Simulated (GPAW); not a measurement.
Runs of GPAW 26.7.0 on CrB2. Symmetry: P6/mmm, No. 191, hexagonal system. Conventional cell: a = 2.970 Å, b = 2.970 Å, c = 3.070 Å, α = 90.00°, β = 90.00°, γ = 120.00°. Cr (site symmetry 6/mmm) is surrounded by 12 B at 2.30 Å. B (site symmetry -6m2) has 3 B at 1.71 Å as nearest neighbours. 

| task | level | U | k mesh | band path | band points | ranks | pressure (GPa) | moment (μB) |
| --- | --- | --- | --- | --- | --- | --- | --- | --- |
| band structure | PBEsol+U | Cr d U = 6 eV | 8 × 8 × 6 | GMKGALHA,LM,KH | 60 | - | 28.0 | 2.96 |
| band structure | PBEsol+U | Cr d U = 8 eV | 8 × 8 × 6 | GMKGALHA,LM,KH | 60 | - | 37.7 | 3.23 |
| band structure | PBEsol+U | Cr d U = 4 eV | 8 × 8 × 6 | GMKGALHA,LM,KH | 60 | - | 17.5 | (a) |
| band structure | PBEsol+U | Cr d U = 1 eV | 8 × 8 × 6 | GMKGALHA,LM,KH | 60 | - | -0.8 | 1.99 |
| band structure | PBEsol+U | Cr d U = 3 eV | 8 × 8 × 6 | GMKGALHA,LM,KH | 60 | - | 11.0 | 2.47 |
| band structure | PBEsol | - | 8 × 8 × 6 | GMKGALHA,LM,KH | 60 | - | -10.1 | 1.14 |
| band structure | PBEsol+U | Cr d U = 2 eV | 8 × 8 × 6 | GMKGALHA,LM,KH | 60 | - | (c) | (b) |

Alike in all rows: potentials or basis PAW data sets generated in the run's folder for this functional, pw; spin collinear, ferromagnetic start; cell as given; cutoff (eV) 800; smearing fermi-dirac 0.05 eV.

Fill in the values left out.

(a) 2.69; (b) 2.22; (c) 4.4.

Caveats: a cell with one magnetic atom can't hold antiferromagnetic order, which such compounds often take; the U is typed as a test and isn't derived for this compound (some runs); the pressure on the cell as given is tens of GPa (some runs).

Wall times with 3 atoms in the input: PBEsol+U band structure (6 runs), 63 to 74 s each; PBEsol band structure, 70 s. They ran on one thread of Arm Neoverse V1. Each time covers all that its run computed. The hosts were shared with other jobs.
